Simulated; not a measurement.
# NaTiO2 (R-3m): equation of state

One table from this session's results is given with a row withheld; the runs are named, their logs left out.

Program: an electronic-structure code. Level of theory: DFT PBE, scalar-relativistic, plane waves, PAW. These are calculated values, not measurements.

Spin polarisation is switched off on purpose; where the compound carries moments, volume, stiffness and gap are then not the real material's.

### The starting structure

It takes space group R-3m (No. 166, trigonal). Conventional cell: a = 2.991 Å, b = 2.991 Å, c = 16.628 Å, α = 90.00°, β = 90.00°, γ = 120.00°. Around Na (site symmetry -3m) lie 6 O at 2.36 Å. Ti (site symmetry -3m) has 6 O at 2.08 Å as nearest neighbours. Around O (site symmetry 3m) lie 3 Ti at 2.08 Å and 3 Na at 2.36 Å.

Coordinates:

```xyz
4
Lattice="1.4955 0.8634 5.5427 -1.4955 0.8634 5.5427 0.0000 -1.7269 5.5427" Properties=species:S:1:pos:R:3 pbc="T T T"
Na    0.0000    0.0000    0.0000
Ti    0.0000    0.0000    8.3140
O     0.0000    0.0000   12.6999
O     0.0000    0.0000    3.9281
```

An earlier run at PBE left this cell at 10.736 Å³/atom and 0.01 GPa (14×14×14 mesh).

Volume factors to run: 0.980, 1.020, 0.960, 1.040.

The first run:

File input.yaml:

```yaml
crystal:
  lattice:
    - [1.4854891112, 0.8576475382, 5.5054804157]
    - [-1.4854891112, 0.8576475382, 5.5054804157]
    - [0.0, -1.7152950764, 5.5054804157]
  atoms:
    - { symbol: Na, position: [0.0, 0.0, 0.0] }
    - { symbol: Ti, position: [0.5, 0.5, 0.5] }
    - { symbol: O, position: [0.7637642257, 0.7637642257, 0.7637642257] }
    - { symbol: O, position: [0.2362357743, 0.2362357743, 0.2362357743] }
basis:
  ecutwfc: 420
  ecutrho_ratio: 4
kpoints:
  mp_grid: { grid: [14, 14, 14] }
hamiltonian:
  xc: pbe
scf:
  occupations: { method: gaussian, width: 0.05 }
output:
  forces: true
  stress: true
  eigenvalues: true
relax:
  f_tol: 0.01
  max_steps: 40
  cell: { stress_tol: 0.1, fix: [volume] }
```

The run is started by

```sh
dft run input.yaml --threads 1 --pin off --max-ram 2560MiB --backend cpu --events-out ev --progress --plain --runs-dir out
```

Steps of the session up to this table: Volume × 0.980; At 1.020 of the relaxed volume; At 0.960 of the relaxed volume; Volume × 1.040.

One table of the session follows, with a row left open; its other results are not shown here.

It belongs to the step «Energy and pressure against volume». 

```
volume (Å³/atom)  energy (meV/atom)  pressure (GPa)
          10.306               7.12            5.51
          10.521                  ?               ?
          10.736               0.00            0.01
          10.951               1.57           -2.30
          11.165               6.11           -4.38
```

**Question.** Estimate the row for volume (Å³/atom) = 10.521.

Worked estimate for «energy (meV/atom)». A straight line through the neighbours (10.306, 7.12) and (10.736, 0.00) gives 7.12 + (0.00 − 7.12) × (10.521 − 10.306) / (10.736 − 10.306) = 3.56; a parabola fitted to 3 rows on both sides gives 1.85.

As computed: energy (meV/atom): 1.71; pressure (GPa): 2.61. In «energy (meV/atom)» the line misses by +1.85 and the parabola by +0.14.

Run times: 5 of the runs behind this (inputs of 4 atoms) took 98 s to 2.8 min of wall time each (median 1.9 min), on one thread of AMD EPYC (Zen 3). The hosts were shared with other jobs. The program was a development build.
